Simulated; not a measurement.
# Calculated field gradients at the nuclei for WO2 under strain

The cell is a diffraction structure from the COD, relaxed with PBE at fixed cell and then changed (z compressed by 1 %, ions relaxed).

```cif
data_structure
_symmetry_space_group_name_H-M 'P 1'
_symmetry_Int_Tables_number 1
_cell_length_a 5.5769
_cell_length_b 4.8986
_cell_length_c 5.6226
_cell_angle_alpha 90.000
_cell_angle_beta 120.931
_cell_angle_gamma 90.000
_cell_volume 131.76
loop_
_atom_site_label
_atom_site_type_symbol
_atom_site_fract_x
_atom_site_fract_y
_atom_site_fract_z
_atom_site_occupancy
W1 W 0.23055 0.99297 0.01506 1
W2 W 0.76945 0.49297 0.48494 1
W3 W 0.76945 0.00703 0.98494 1
W4 W 0.23055 0.50703 0.51506 1
O5 O 0.11568 0.21615 0.23941 1
O6 O 0.88432 0.71615 0.26059 1
O7 O 0.88432 0.78385 0.76059 1
O8 O 0.11568 0.28385 0.73941 1
O9 O 0.38886 0.69414 0.29439 1
O10 O 0.61114 0.19414 0.20561 1
O11 O 0.61114 0.30586 0.70561 1
O12 O 0.38886 0.80586 0.79439 1
```

Sites (sets of like atoms) are named by element and the number of their first atom in this list.

Level of theory: DFT, PBE, plane waves and PAW, scalar-relativistic, collinear spin, 420 eV cutoff, Γ-centred 8×8×8 k-points, Fermi–Dirac smearing 0.05 eV. Start moments as typed (μB): 2 on each W, none on the rest.

C_Q = eQV_zz/h, which is 24.18 MHz for Q = 1 b and V_zz = 10²¹ V/m²; η = (V_xx − V_yy)/V_zz.

17O: I = 5/2, Q = -25.58 mb. Q values from Pyykkö, Mol. Phys. 116, 1328 (2018).

| site | atoms (order as listed) | first shell | V_xx, V_yy, V_zz (10²¹ V/m²) | η | C_Q (MHz) |
| --- | --- | --- | --- | --- | --- |
| W | 1, 2, 3, 4 | 6 O at 1.96–2.07 Å | 0.31, 7.33, -7.64 | 0.92 | – |
| O5 | 5, 6, 7, 8 | 3 W at 1.96–2.01 Å; also 1 W at 3.20 Å | -0.62, -2.56, 3.18 | 0.61 | -1.97 |
| O9 | 9, 10, 11, 12 | 3 W at 1.99–2.07 Å; also 1 W at 3.34 Å | 0.49, 2.24, -2.73 | 0.64 | 1.69 |

At O9 V_zz stands upright on the plane through its three neighbours (within 1°).

W has no stable isotope with a ground-state quadrupole moment in the table, so no C_Q is given.

With no gap above 0.1 eV, as in a metal, the gradients converge slowly in k; expect changes of a tenth or more on a denser mesh. Without spin–orbit coupling the gradients at and beside W can be off by some per cent, at some sites by more. At this changed cell the PBE pressure is 9 GPa. The start moments die out, and the run ends without spin.

The relaxation (4 steps) took 2.7 min of wall time (11 min of CPU time) and 2.5 GiB at its peak, on 4 threads of Arm Neoverse V2 (aarch64; 8 cores open to the job, memory cap 8.0 GiB, no GPU), a shared host with a load of 0.4 a core.
